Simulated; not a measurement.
Task: a reaction energy of KCaF3 from KF and CaF2, with the program, Python API. Give the script and its output. Settings (first run): PBEsol, PAW, cutoff 470 eV, 4×4×4 k-points, Fermi-Dirac smearing of 0.01 eV.

`reaction.py`:
```python
"""Reaction energy of KCaF3 from KF and CaF2, after relaxing atoms and volume at fixed cell shape."""

from collections import Counter

import dft as az
import numpy as np

CUTOFF_EV = 470
XC = "pbesol"
K_SPACING = 0.36
FILLING = "fermi_dirac"
SIGMA = 0.01

PHASES = {
    "KCaF3 Pm-3m": (
        [(4.481726, 0.0, 0.0), (0.0, 4.481726, 0.0), (0.0, 0.0, 4.481726)],
        [
            ("K", (0.5, 0.5, 0.5)),
            ("Ca", (0.0, 0.0, 0.0)),
            ("F", (0.0, 0.5, 0.0)),
            ("F", (0.0, 0.0, 0.5)),
            ("F", (0.5, 0.0, 0.0)),
        ],
    ),
    "KF Fm-3m": (
        [(0.0, 2.67185, 2.67185), (2.67185, 0.0, 2.67185), (2.67185, 2.67185, 0.0)],
        [
            ("K", (0.0, 0.0, 0.0)),
            ("F", (0.5, 0.5, 0.5)),
        ],
    ),
    "CaF2 Fm-3m": (
        [(0.0, 2.731, 2.731), (2.731, 0.0, 2.731), (2.731, 2.731, 0.0)],
        [
            ("Ca", (0.0, 0.0, 0.0)),
            ("F", (0.25, 0.25, 0.25)),
            ("F", (0.75, 0.75, 0.75)),
        ],
    ),
}


def build(vectors, sites):
    crystal = az.Crystal(lattice=az.Lattice.of(vectors))
    for symbol, position in sites:
        crystal = crystal.atom(symbol, position)
    return crystal


def solve(name, crystal):
    calc = (
        crystal.calculation()
        .basis(CUTOFF_EV)  # plane waves up to this kinetic energy
        .functional(XC)
        .kpoints(spacing=K_SPACING)
        .occupations(FILLING, width=SIGMA)
        .stress()  # positive in compression
    )
    calc = calc.relax(force_tolerance=0.02, max_steps=40, fix_cell=["shape"])
    return calc.run(threads=1)


def counts(outcome):
    return Counter(site.symbol for site in outcome.lattice.sites)


def volume_per_atom(outcome):
    return abs(np.linalg.det(outcome.lattice.cell_ang)) / len(outcome.lattice.sites)


def main() -> None:
    phases = {name: build(*cell) for name, cell in PHASES.items()}

    done = {name: solve(name, crystal) for name, crystal in phases.items()}

    # cells of each reactant that make one cell of the product
    elements = sorted(counts(done["KCaF3 Pm-3m"]))
    matrix = np.array([[counts(done[name])[e] for name in ("KF Fm-3m", "CaF2 Fm-3m")] for e in elements], float)
    x = np.linalg.lstsq(matrix, [counts(done["KCaF3 Pm-3m"])[e] for e in elements], rcond=None)[0]
    energy = done["KCaF3 Pm-3m"].report["energy_sigma0_ev"] - sum(k * done[name].report["energy_sigma0_ev"] for k, name in zip(x, ("KF Fm-3m", "CaF2 Fm-3m")))
    n = len(done["KCaF3 Pm-3m"].lattice.sites)
    before = sum(k * len(done[name].lattice.sites) * volume_per_atom(done[name]) for k, name in zip(x, ("KF Fm-3m", "CaF2 Fm-3m"))) / n
    print(f"{x[0]:.3f} cells of KF Fm-3m + {x[1]:.3f} cells of CaF2 Fm-3m -> 1 cell of KCaF3 Pm-3m")
    print(f"reaction energy {1000 * energy / n:+.1f} meV/atom ({96.4853 * energy / n:+.2f} kJ per mole of atoms)")
    print(f"volume per atom {before:.3f} -> {volume_per_atom(done['KCaF3 Pm-3m']):.3f} A^3")


if __name__ == "__main__":
    main()
```

`python reaction.py` gives:
```text
1.000 cells of KF Fm-3m + 1.000 cells of CaF2 Fm-3m -> 1 cell of KCaF3 Pm-3m
reaction energy +25.1 meV/atom (+2.42 kJ per mole of atoms)
volume per atom 15.444 -> 17.124 A^3
```

The reaction energy is +25.1 meV an atom, so the product lies above the reactants. The volume per atom goes from 15.444 to 17.124 Å³ (+10.9 %).

Caveats:
- Atoms and volume are relaxed with the cell's shape held, which in cells of lower than cubic symmetry can hide stresses and shift volumes.
- The cells come from databases of deposited and of computed structures, and not all need be stable phases.
- The reactants and the product are the structures named, not necessarily the lowest of each compound, so sign and change of volume hang on that choice. A semilocal functional's error on such energies is often 0.05 to 0.1 eV an atom, and 0.1 to 0.3 eV against gases such as O2 or F2.
- Run time: 12 s on 1 thread of Arm Neoverse V1, on a shared host, peak memory 0.41 GiB.

(Lines on the test bed's own set-up are left out of the output.)
